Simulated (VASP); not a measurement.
ZrS: equation of state with PBE

The system is ZrS.

```
CELL_PARAMETERS angstrom
0.00000 2.62500 2.62500
2.62500 0.00000 2.62500
2.62500 2.62500 0.00000
ATOMIC_POSITIONS crystal
Zr 0.00000 0.00000 0.00000
S 0.50000 0.50000 0.50000
```

```json
{
 "Program": "VASP 6.6.1",
 "Task": "equation of state",
 "Functional": "PBE",
 "Potentials or basis": "VASP PAW PBE potentials, release 64 (Zr_sv, S)",
 "Cutoff": "520 eV",
 "k mesh": "9 × 9 × 9",
 "Occupations": "fermi-dirac, width 0.05 eV",
 "Spin": "no spin polarisation"
}
```

```
Equilibrium volume                      : 17.87 Å³/atom
Bulk modulus                            : 133 GPa
Pressure derivative of the bulk modulus : 4.5
```

Energy against volume, from the lowest point:
```
volume (Å³/atom)  energy (meV/atom)
          17.003              18.79
          17.364               5.83
          17.726               0.00
          18.088               0.54
          18.450               6.79
          18.811              18.17
          19.173              34.09
```

All runs of the series together: 120 s on 1 thread of Intel(R) Xeon(R) Platinum 8488C (Sapphire Rapids), on a shared host.
